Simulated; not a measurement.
# Al2Os: course of a relaxation

Theory: DFT PBEsol, scalar-relativistic, plane waves, PAW. Run with 420 eV cutoff, 12×12×4 k-mesh, Gaussian smearing of 0.02 eV, no spin polarisation.

What was changed: uniaxial strain along a, with b, c and atoms relaxed: -3.0 %.

Spin–orbit coupling is left out, which can shift energies with elements as heavy as these.

Input:

```yaml
crystal:
  lattice:
    - [3.0608235792, 0.0, 0.0]
    - [0.0, 3.1791543877, 0.0]
    - [0.0, 0.0, 8.3591768339]
  atoms:
    - { symbol: Al, position: [0.0, 0.0, 0.3388032436] }
    - { symbol: Al, position: [0.5, 0.5, 0.1611967564] }
    - { symbol: Al, position: [0.5, 0.5, 0.8388032436] }
    - { symbol: Al, position: [0.0, 0.0, 0.6611967564] }
    - { symbol: Os, position: [0.0, 0.0, 0.0] }
    - { symbol: Os, position: [0.5, 0.5, 0.5] }
basis:
  ecutwfc: 420
kpoints:
  mp_grid: { grid: [12, 12, 4] }
hamiltonian:
  xc: pbesol
scf:
  occupations: { method: gaussian, width: 0.02 }
output:
  forces: true
  stress: true
  eigenvalues: true
relax:
  adjacent_minimum: "off"
  f_tol: 0.008
  max_steps: 40
  cell: { stress_tol: 0.05, fix: [a, angles] }
```

F is the free energy. Steps run on the plane waves of an earlier cell, but the last one, and at times one on the way, on a freshly chosen basis, so a repeated geometry can differ a little in energy. The held parts of the cell keep their stress, so P needn't end at zero.

Steps:

```json
{"step": "1", "F − F(1) (eV)": "0.0000", "largest force component (eV/Å)": "0.058", "V (Å³/atom)": "13.557", "P (GPa)": "3.34"}
{"step": "2", "F − F(1) (eV)": "-0.0002", "largest force component (eV/Å)": "0.027", "V (Å³/atom)": "13.591", "P (GPa)": "2.91"}
{"step": "3", "F − F(1) (eV)": "-0.0006", "largest force component (eV/Å)": "0.004", "V (Å³/atom)": "13.582", "P (GPa)": "3.03"}
{"step": "4", "F − F(1) (eV)": "-0.0006", "largest force component (eV/Å)": "0.004", "V (Å³/atom)": "13.582", "P (GPa)": "3.03"}
```

Relaxed structure:

```cif
data_structure
_symmetry_space_group_name_H-M 'P 1'
_symmetry_Int_Tables_number 1
_cell_length_a 3.0608
_cell_length_b 3.1858
_cell_length_c 8.3570
_cell_angle_alpha 90.000
_cell_angle_beta 90.000
_cell_angle_gamma 90.000
_cell_volume 81.49
loop_
_atom_site_label
_atom_site_type_symbol
_atom_site_fract_x
_atom_site_fract_y
_atom_site_fract_z
_atom_site_occupancy
Al1 Al 0.00000 0.00000 0.33907 1
Al2 Al 0.50000 0.50000 0.16093 1
Al3 Al 0.50000 0.50000 0.83907 1
Al4 Al 0.00000 0.00000 0.66093 1
Os1 Os 0.00000 0.00000 0.00000 1
Os2 Os 0.50000 0.50000 0.50000 1
```

The structure is orthorhombic, space group Immm (No. 71). Conventional cell: a = 3.061 Å, b = 3.186 Å, c = 8.357 Å, α = 90.00°, β = 90.00°, γ = 90.00°. Al (site symmetry mm2) is surrounded by 5 Os at 2.59 to 2.83 Å and 5 Al at 2.66 to 2.69 Å. Os (site symmetry mmm) has 10 Al at 2.59 to 2.83 Å as nearest neighbours.

The run converged. The run took roughly 80 core-seconds.